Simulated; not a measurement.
The system is IrO2.

```
Ir O
1.0
     4.90337    0.00000    0.00000
     0.00000    4.90337    0.00000
     0.00000    0.00000    4.90337
Ir O
4 8
Cartesian
  0.0000 0.0000 0.0000
  0.0000 2.4517 2.4517
  2.4517 0.0000 2.4517
  2.4517 2.4517 0.0000
  1.7155 1.7155 1.7155
  3.1879 4.1672 0.7362
  0.7362 3.1879 4.1672
  4.1672 0.7362 3.1879
  3.1879 3.1879 3.1879
  1.7155 0.7362 4.1672
  4.1672 1.7155 0.7362
  0.7362 4.1672 1.7155
```

Measurements of this composition are mostly on another form, of space group No. 136.

Base run:

| Property | Result |
| --- | --- |
| Program | unnamed code |
| Functional | revPBE |
| Potentials or basis | built-in PAW |
| Cutoff | 420 eV (not typed: the program's choice for these potentials) |
| k mesh | 6 × 6 × 6 |
| Occupations | fermi-dirac, width 0.05 eV |
| Spin | no spin polarisation |

Its results: band gap on the k mesh none (metal or under the smearing width); pressure 7.0 GPa; largest force 0.026 eV/Å.

Task: The run is repeated on the same cell with these changes: functional from revPBE to RPBE. What comes out?

Result: Band gap on the k mesh none (metal or under the smearing width); pressure 8.6 GPa; largest force 0.022 eV/Å.

Caveats: spin-orbit coupling is left out, which moves the levels of the heavy elements; the PAW data sets come from PBE, with cores solved anew for the run's functional, which leaves a small shift of forces and pressure.

Wall-clock times with 12 atoms in the input: RPBE band structure, 4.8 s on 4 threads of Intel Xeon 6975P-C (Granite Rapids); revPBE band structure, 9.8 s on 4 threads of AMD EPYC 7R43 (Zen 3). Launch command: `dft run input.yaml --threads 4 --pin off --max-ram 11264MiB --backend cpu --events-out ev --progress --plain --runs-dir out`. This isn't a like-for-like benchmark. The hosts were shared with other jobs. The program was a development build.
